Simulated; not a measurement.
**OsCl4: convergence with ecutrho ratio**

Crystal: OsCl4.

```
CELL_PARAMETERS angstrom
3.96450 -4.16300 0.00000
3.96450 4.16300 0.00000
0.00000 0.00000 3.56000
ATOMIC_POSITIONS crystal
Os 0.99729 0.00904 0.00926
Cl 0.71063 0.71796 0.99879
Cl 0.27768 0.28275 0.01233
Cl 0.18438 0.80579 0.49737
Cl 0.80444 0.19712 0.49715
```

The cell isn't the ideal one: atoms moved at random, drawn with an rms of 0.05 Å.

- Program: an electronic-structure code
- Task: convergence study
- Functional: PBEsol
- Potentials or basis: built-in PAW
- Cutoff: 420 eV
- Density cutoff: 1680 eV
- k mesh: 4 × 4 × 6
- Occupations: methfessel-paxton, width 0.05 eV
- Spin: no spin polarisation

These are the settings of the first run; the series varies ecutrho ratio, with any setting tied to it.

Hardware: 2 threads of Arm Neoverse V1, with other jobs on the host.

```tsv
ecutrho ratio	energy less the tightest run, at zero smearing (meV/atom)	SCF cycles	CPU time (s)	peak memory (GiB)
4	0.00	14	22	0.39
5	0.00	14	23	0.41
6	0.00	14	23	0.42
8	0.00	14	24	0.47
10	0.00	14	24	0.5
12	0.00	14	25	0.55
```

Against the tightest run, the energy stays within 1 meV/atom from 4 on. The tightest run that finished is the yardstick and may itself not be fully converged.

 The run has no spin-orbit coupling, so splittings on Os are missing.
